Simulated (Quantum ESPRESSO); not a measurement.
Crystal: ScF3.

```xyz
4
Lattice="4.0125 0.0000 0.0000 0.0000 4.0125 0.0000 0.0000 0.0000 4.0125" Properties=species:S:1:pos:R:3 pbc="T T T"
Sc    0.0000    0.0000    0.0000
F     0.0000    0.0000    2.0062
F     0.0000    2.0062    0.0000
F     2.0062    0.0000    0.0000
```

- Program: Quantum ESPRESSO 7.5
- Task: Hubbard U by linear response
- Functional: LDA
- Potentials or basis: GBRV 1.5 LDA
- Cutoff: 612 eV
- Density cutoff: 4898 eV
- k mesh: 4 × 4 × 4
- Occupations: fermi-dirac, width 0.05 eV
- Spin: no spin polarisation
- Hubbard terms: Sc d U = 0.0001 eV
- Start of the occupations: default
- Hubbard projectors: ortho-atomic
- Form of the LDA correlation: PZ81
- Mixing beta: 0.3
- Most SCF iterations: 120
- SCF threshold: 8e-10 Ry
- q mesh: 2 × 2 × 2

The first run showed a gap, so the response started from a second, tighter run with fixed occupations.

Question: What Hubbard parameters does linear response give?

Answer: U = 3.65 eV on Sc 3d. The values belong to these projectors, potentials and this ground state, and don't carry over to other codes.

Hubbard U from linear response:
```
site  manifold  U (eV)
   1     Sc-3d    3.65
```
On the first site the bare response is -0.204 and the screened one -0.117 eV⁻¹.

Eigenvalues of the final occupation matrices:
| site | spin | trace | eigenvalues |
| --- | --- | --- | --- |
| Sc 1 3d | each | 0.66 | 0.10 0.10 0.10 0.18 0.18 |

Cost: the Quantum ESPRESSO run behind this (4 atoms in its input) took 2.2 min of wall time on 4 MPI ranks of Intel Xeon at 2.5 GHz (Skylake/Cascade Lake). The host was shared with other jobs.
